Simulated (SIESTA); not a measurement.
The system is MoN2.

```
Mo N
1.0
     5.36471   -1.86900    0.00000
     5.36471    1.86900    0.00000
    -1.58576    0.00000    3.87321
Mo N
2 4
Direct
  0.61685 0.61685 0.30784
  0.38315 0.38315 0.69216
  0.58500 0.58500 0.84491
  0.41501 0.41501 0.15509
  0.83340 0.83340 0.55653
  0.16659 0.16659 0.44347
```

The cell comes from a database or a generator and needn't be the stable form of this composition.

Base run:

```yaml
Program: SIESTA 5.4.2
Functional: PBEsol
Potentials_or_basis: PseudoDojo 0.4 standard (PBEsol files)
Basis: DZP (energy shift 0.003 Ry; two zetas on semicore shells)
Grid_cutoff: 800 Ry
Energy_shift: 0.003 Ry
k_mesh: 8 × 8 × 7
Occupations: fermi-dirac, width 0.05 eV
Spin: no spin polarisation
```

Its results: band gap on the k mesh none (metal or under the smearing width); pressure -2.6 GPa; largest force 0.254 eV/Å.

The run is repeated on the same cell with these changes: functional from PBEsol to LDA; potentials or basis from PseudoDojo 0.4 standard (PBEsol files) to PseudoDojo 0.4 standard (LDA files). What comes out?

Band gap on the k mesh none (metal or under the smearing width); pressure -6.7 GPa; largest force 0.273 eV/Å.

Caveats: the basis of atomic orbitals isn't converged, which shifts pressures, moduli and gaps.

Wall time of the runs with 6 atoms in the input: PBEsol band structure, 3.3 min on one thread of Arm Neoverse V2; LDA band structure, 4.9 min on one thread of Intel Xeon 6975P-C (Granite Rapids). Launch command of the longer: `siesta < MoN2.fdf > MoN2.out 2>&1`. The times give a sense of scale, and aren't a controlled comparison. The hosts were shared with other jobs.
